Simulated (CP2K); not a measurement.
## FeO (Wuestite) under changes of volume

One of the cells (10.013 Å³/atom); the others are scaled copies at fixed shape and fractional positions:

```
CELL_PARAMETERS angstrom
3.04820 0.00000 0.00000
1.52410 2.63982 0.00000
1.52410 0.87994 2.48884
ATOMIC_POSITIONS crystal
Fe 0.00000 0.00000 0.00000
O 0.50000 0.50000 0.50000
```

```yaml
Program: CP2K 2026.2
Functional: LDA
Potentials_or_basis: GTH_POTENTIALS Fe GTH-PADE-q16, O GTH-PADE-q6; TZVP-MOLOPT-PBE-GTH basis
Density_cutoff: 8163 eV
k_mesh: 11 × 11 × 11
Occupations: fermi-dirac, width 0.01 eV
Spin: collinear spin, ferromagnetic start
Starting_moments: "[3.0, 0.0] μB"
```

```csv
volume (Å³/atom),energy over the lowest point (meV/atom),pressure (GPa)
9.413,0.00,-3.7
9.613,7.40,-8.0
9.813,19.90,-11.9
10.013,?,?
10.214,57.94,-18.3
10.414,82.55,-21.0
10.614,110.33,-23.4
```

Problem. What does the run at 10.013 Å³/atom give?

Solution. Energy over the lowest point 36.91 meV/atom; pressure -15.3 GPa.

Worked out: A Birch-Murnaghan fit of order 3 (a polynomial in V^(-2/3)) to the other rows has its minimum at 9.25 Å³/atom, just outside them, with B0 = V·E''(V) = 229 GPa and B' = 4.3. It gives 36.85 meV/atom at 10.013 Å³/atom, against the run's 36.91, and -dE/dV = -15.3 GPa, against -15.3.

Energies are extrapolated to zero smearing.

Caveats: the basis of atomic orbitals isn't converged, which shifts pressures, moduli and gaps; a cell with one magnetic atom can't hold antiferromagnetic order, which such compounds often take.

Run times: 7 timed runs behind this (LDA single point; inputs of 2 atoms) took 3 to 3.4 min of wall time each (median 3.2 min), on one thread of Arm Neoverse N1. Launch command: `OMP_NUM_THREADS=1 cp2k.psmp -i feo_eos.inp -o feo_eos.out`. The hosts were shared, so the times are rough.
